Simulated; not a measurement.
# SiRu: convergence with cutoff

Input of the first run (cutoff 80 eV); the others differ in this setting and in those tied to it:

File input.yaml:

```yaml
crystal:
  lattice:
    - [2.91612407, 0.0, 0.0]
    - [0.0, 2.91612407, 0.0]
    - [0.0, 0.0, 2.91612407]
  atoms:
    - { symbol: Ru, position: [0.0, 0.0, 0.0] }
    - { symbol: Si, position: [0.5, 0.5, 0.5] }
kpoints:
  mp_grid: { grid: [9, 9, 9] }
scf:
  occupations: { method: fermi_dirac, width: 0.05 }
hamiltonian:
  xc: pbe
  pseudopotentials: { kind: all_electron, lapw: { basis_error: 0.001 } }
output:
  forces: true
  stress: true
  eigenvalues: true
basis:
  ecutwfc: 80
```

Potentials or basis: all-electron LAPW, scalar-relativistic.

Launch:

```console
$ dft run input.yaml --threads 1 --pin off --max-ram 3072MiB --backend cpu --events-out ev --progress --plain --runs-dir out
```

The cell comes from a database or a generator and needn't be the stable form of this composition.

Hardware: 1 thread of Intel(R) Xeon(R) Processor @ 2.50GHz (Skylake/Cascade Lake), with other jobs on the host.

Task: The values tried are 80 eV, 110 eV, 140 eV, 180 eV, 230 eV, 290 eV, 360 eV, 450 eV, 560 eV, loosest first. From which on does the energy stay within 1 meV/atom of the tightest run that finished?

Result: From 230 eV on.

| cutoff | energy less the tightest run, at zero smearing (meV/atom) | pressure (GPa) | SCF cycles | CPU time (s) | peak memory (GiB) |
| --- | --- | --- | --- | --- | --- |
| 80 eV | 307.91 | 10.12 | 7 | 9 | 0.27 |
| 110 eV | 63.79 | 6.76 | 7 | 10 | 0.28 |
| 140 eV | 14.16 | 5.96 | 7 | 10 | 0.28 |
| 180 eV | 2.64 | 5.77 | 7 | 11 | 0.29 |
| 230 eV | 0.39 | 5.73 | 7 | 13 | 0.3 |
| 290 eV | 0.01 | 5.73 | 7 | 15 | 0.31 |
| 360 eV | -0.02 | 5.73 | 7 | 19 | 0.34 |
| 450 eV | 0.00 | 5.73 | 7 | 25 | 0.4 |
| 560 eV | 0.00 | 5.73 | 7 | 32 | 0.47 |

Against the tightest run, the pressure stays within 0.1 GPa from 180 eV on. The tightest run that finished is the yardstick and may itself not be fully converged.
